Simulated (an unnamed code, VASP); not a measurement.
# Al32O49 (start site: O_i (8-fold void)) in two plane-wave programs, part 2 of 2

Wanted: the spread between two codes on one cell, functional and k mesh. The cell is taken from a series of runs on this material, whose earlier steps may have relaxed, scaled, displaced or heated it; both programs get it as it stands.

VASP 6.6.1 and the unnamed code.

So far: The structure; the unnamed code: single point, PBEsol.

### Step 3. VASP: single point, PBEsol

Level of this step: PBEsol, spin-polarised from a ferromagnetic start; plane waves and PAW (Al, O) (VASP).

The same cell, functional, mesh and smearing now go to VASP, with its own data sets.

Lines of VASP's logs that name or quote its potential files are left out.

File INCAR:

```
SYSTEM = Al32O49
PREC = Accurate
ENCUT = 520
EDIFF = 1E-06
NELM = 200
ISMEAR = -1
SIGMA = 0.01
LREAL = Auto
ALGO = Normal
GGA = PS
NBANDS = 256
ISPIN = 2
MAGMOM = -0 0 -0 0 -0 -0 0 0 0 -0 0 -0 -0 0 -0 0 0 -0 0 -0 -0 0 -0 0 0 0 -0 -0 0 -0 0 -0 0 -0 0.01 0 0 0.12 0 0 0 0 0 0 -0 0 0 0.11 0 0.01 0 0.12 0 0.01 -0 0 0 0 0.11 -0 0.01 0 0.01 0 0 0 0.11 -0 0 0 0 0 0 0 0.12 0.01 -0 0 0 0 1.06
LORBIT = 11
LWAVE = .FALSE.
LCHARG = .FALSE.
ISIF = 2
ISYM = 0
NUPDOWN = 2
LASPH = .TRUE.
GGA_COMPAT = .FALSE.
KPAR = 4
```

File POSCAR:

```
Al32O49
1.0
    4.7738674274      2.7561936443      8.6765380597
   -4.7738674274      2.7561936443      8.6765380597
    0.0000000000     -5.5123872885      8.6765380597
Al O
32 49
Direct
    0.3231473531      0.3201235862      0.3291444057
    0.4261964207      0.4251133352      0.4285348106
    0.0738304424      0.0747348922      0.0732977754
    0.1760506734      0.1768462034      0.1755602670
    0.3250701130      0.3250661972      0.8242322050
    0.4277659351      0.4277042130      0.9267710975
    0.0739934269      0.0740163731      0.5731521629
    0.1760104272      0.1760998421      0.6751779857
    0.3235697685      0.8238913132      0.3223218777
    0.4257832222      0.9261818913      0.4244010533
    0.0705700059      0.5738403007      0.0739814980
    0.1700196577      0.6769191493      0.1789788076
    0.3200853454      0.8300550436      0.8222536976
    0.4251028909      0.9293470797      0.9253716766
    0.0746939794      0.5741484115      0.5729850691
    0.1767715190      0.6763986689      0.6752381101
    0.8231768742      0.3236033554      0.3230268676
    0.9252528539      0.4258492759      0.4253033466
    0.5748643163      0.0705879542      0.0729393711
    0.6798677805      0.1699873060      0.1759955488
    0.8299369456      0.3230834549      0.8192846933
    0.9292946731      0.4261576091      0.9243608794
    0.5741716747      0.0738284645      0.5738665087
    0.6764045400      0.1760729589      0.6759576419
    0.8239315008      0.8239266506      0.3230836302
    0.9259745080      0.9259858803      0.4251058636
    0.5720891973      0.5722570099      0.0713476402
    0.6748629822      0.6748731103      0.1740226191
    0.8238593387      0.8231393692      0.8227344785
    0.9261204252      0.9252686121      0.9249490941
    0.5738141703      0.5748850575      0.5697002920
    0.6768193611      0.6798794417      0.6691307967
    0.2218217274      0.0287651062      0.3740327734
    0.4729659612      0.1247566372      0.2758432118
    0.0247845815      0.3749678384      0.2219924512
    0.3758345765      0.2229117735      0.0275762881
    0.1232379158      0.2778569446      0.4731187234
    0.2607393685      0.4661758369      0.1393912682
    0.2202720655      0.0320506190      0.8728369036
    0.4722824594      0.1259028729      0.7779977708
    0.0319123971      0.3737713480      0.7194517783
    0.3737241780      0.2203171569      0.5311421184
    0.1258871421      0.2788299076      0.9714300537
    0.2788031900      0.4722722372      0.6250743622
    0.2232923896      0.5270021780      0.3743865488
    0.4715266294      0.6241014435      0.2763047700
    0.0259712795      0.8767543733      0.2213231653
    0.3597410203      0.7393255070      0.0329652786
    0.1250895323      0.7781190071      0.4703889063
    0.2770994967      0.9752693813      0.1242087996
    0.2228355843      0.5284099880      0.8750338912
    0.4660326854      0.6403778801      0.7598060929
    0.0287527798      0.8748666561      0.7209744300
    0.3749126918      0.7228542526      0.5239227031
    0.1247228840      0.7767129547      0.9721434313
    0.2777938358      0.9740458656      0.6223680769
    0.7221688890      0.0259980198      0.3758662845
    0.9712209590      0.1251242231      0.2773055408
    0.5338976942      0.3597565734      0.2383685005
    0.8752405047      0.2232802038      0.0261397072
    0.6250518755      0.2771109042      0.4743910900
    0.7770942106      0.4715656089      0.1232677925
    0.7228457889      0.0247031793      0.8740792933
    0.9739921623      0.1232395023      0.7769294197
    0.5284122091      0.3758964992      0.7219898868
    0.8748627900      0.2218706552      0.5279054886
    0.6403257433      0.2605690326      0.9652372807
    0.7766352792      0.4730184361      0.6239002187
    0.7211592684      0.5277116892      0.3732016822
    0.9680010768      0.6262467549      0.2788162524
    0.5276706846      0.8740698585      0.2203008444
    0.8740634277      0.7211667531      0.0268346848
    0.6262449649      0.7797007479      0.4670861652
    0.7796878969      0.9679240435      0.1254174364
    0.7391158082      0.5338579825      0.8589712910
    0.9751617063      0.6250294454      0.7762792650
    0.5270169371      0.8752725873      0.7223911959
    0.8767021250      0.7221636748      0.5251506464
    0.6240922959      0.7771005985      0.9707197021
    0.7781392471      0.9712274698      0.6242442857
    0.4999242586      0.4998827916      0.9990106668
```

File KPOINTS:

```
Points of the shifted mesh
8
Reciprocal
 0.2500000000  0.2500000000  0.2500000000 1
 0.2500000000  0.2500000000  0.7500000000 1
 0.2500000000  0.7500000000  0.2500000000 1
 0.2500000000  0.7500000000  0.7500000000 1
 0.7500000000  0.2500000000  0.2500000000 1
 0.7500000000  0.2500000000  0.7500000000 1
 0.7500000000  0.7500000000  0.2500000000 1
 0.7500000000  0.7500000000  0.7500000000 1
```

The projector-augmented-wave data sets are Al and O (PBE family, release 64).

On the command line:

```console
$ mpirun -np 8 vasp_std
```

Numbers of over 12 decimals in the logs are rounded to 6 here.

The program printed:

```text
[banner, memory and clock lines left out]
running    8 mpi-ranks, on    1 nodes
[...]
|                                                                             |
|           W    W    AA    RRRRR   N    N  II  N    N   GGGG   !!!           |
|           W    W   A  A   R    R  NN   N  II  NN   N  G    G  !!!           |
|           W    W  A    A  R    R  N N  N  II  N N  N  G       !!!           |
|           W WW W  AAAAAA  RRRRR   N  N N  II  N  N N  G  GGG   !            |
|           WW  WW  A    A  R   R   N   NN  II  N   NN  G    G                |
|           W    W  A    A  R    R  N    N  II  N    N   GGGG   !!!           |
|                                                                             |
|     For optimal performance we recommend to set                             |
|       NCORE = 2 up to number-of-cores-per-socket                            |
|     NCORE specifies how many cores store one orbital (NPAR=cpu/NCORE).      |
|     This setting can greatly improve the performance of VASP for DFT.       |
[...]
|                                                                             |
|     You enforced a specific xc type in the INCAR file but a different       |
|     [... a line on the potential file left out ...]
|     I HOPE YOU KNOW WHAT YOU ARE DOING!                                     |
|                                                                             |

 LDA part: xc-table for (Slater+PW92), standard interpolation
 POSCAR, INCAR and KPOINTS ok, starting setup
[...]
entering main loop
       N       E                     dE             d eps       ncg     rms          rms(c)
DAV:   1     0.204876023713E+04    0.20488E+04   -0.20692E+05  8224   0.146E+03
DAV:   2    -0.543997587495E+03   -0.25928E+04   -0.25275E+04  9704   0.320E+02
DAV:   3    -0.685300329456E+03   -0.14130E+03   -0.14057E+03 10088   0.776E+01
DAV:   4    -0.686839970744E+03   -0.15396E+01   -0.15355E+01  9888   0.888E+00
[...]
DAV:  15    -0.629242478191E+03    0.62249E-05   -0.48461E-05  9496   0.186E-02    0.123E-02
DAV:  16    -0.629242481026E+03   -0.28344E-05   -0.13142E-05  9440   0.874E-03    0.556E-03
DAV:  17    -0.629242481076E+03   -0.50022E-07   -0.79654E-07  5960   0.278E-03
   1 F= -.62924248E+03 E0= -.62924248E+03  d E =-.283931E-12  mag=     2.0000
```

Parts of OUTCAR (step 3):

```text
  FREE ENERGIE OF THE ION-ELECTRON SYSTEM (eV)
  ---------------------------------------------------
  free  energy   TOTEN  =      -629.2424810759 eV

  energy  without entropy=     -629.2424810759  energy(sigma->0) =     -629.24248108

 magnetization (x)
# of ion       s       p       d       tot
------------------------------------------
    1       -0.000  -0.001   0.000  -0.001
    2        0.000   0.001   0.000   0.001
    3        0.000  -0.000   0.000  -0.000
    4        0.000   0.000   0.000   0.000
    5       -0.000  -0.000   0.000  -0.000
    6       -0.003  -0.004   0.000  -0.007
    7        0.000   0.000   0.000   0.000
    8        0.000   0.000   0.000   0.001
    9        0.000   0.000   0.000   0.000
   10        0.000  -0.000   0.000  -0.000
   11        0.000   0.001   0.000   0.001
   12       -0.000  -0.001   0.000  -0.001
   13       -0.000  -0.001   0.000  -0.001
[...]
--------------------------------------------------
tot          0.032   1.735   0.000   1.767
```

The PAW data sets were made with PBE, which is usual practice but a small mismatch for other functionals.

### Step 4. Differences

Known differences besides the potentials themselves: VASP starts from the moments at which the unnamed code ended; the cutoff is 420 eV in the unnamed code and 520 eV in VASP (PREC = Accurate, projectors in real space); the unnamed code makes its cores anew for this functional, VASP keeps those of its PBE data sets; site moments are counted in spheres of each program's own size. Total energies have different zeros and are not compared.

Both answers:

| quantity | unnamed code | VASP | difference |
| --- | --- | --- | --- |
| total moment, fixed by the input (μB) | 2.00 | 2.00 | 0.00 |
| moment on O81 (μB) | 1.05 | 1.03 | +0.02 |
| moment on O38 (μB) | 0.12 | 0.11 | 0.00 |
| moment on O75 (μB) | 0.12 | 0.11 | 0.00 |
| moment on O52 (μB) | 0.12 | 0.11 | 0.00 |
| moment on O59 (μB) | 0.11 | 0.11 | 0.00 |
| moment on O67 (μB) | 0.12 | 0.11 | 0.00 |
| moment on O48 (μB) | 0.11 | 0.11 | 0.00 |

The largest component of a force difference here is 12 meV/Å.

### Step 5. What came out

| Quantity | Value |
| --- | --- |
| difference in moment on O81 (single point, PBEsol) | 0.023 μB |

The difference in moment on O81 is 0.023 μB (single point, PBEsol). VASP runs on this material, other cells and data sets included, that failed, so that no pair exists: single point, PBEsol (timeout). How closely two codes agree says nothing of how well the functional describes the real material.

[Lines on the potential files, build, host, timing and source positions are cut from VASP's logs without a mark.]

[Logs are printed without paths, hosts, clocks, repeated set-up lines and the standing remarks that a program may print on its own settings, such as how far it seeks lower states.]

[Hosts, paths, dates, database ids (printed as entryN), source tags and the programs' standing remarks are cut or masked in the printed files.]

[VASP runs that did not converge can be left out without a line of their own.]
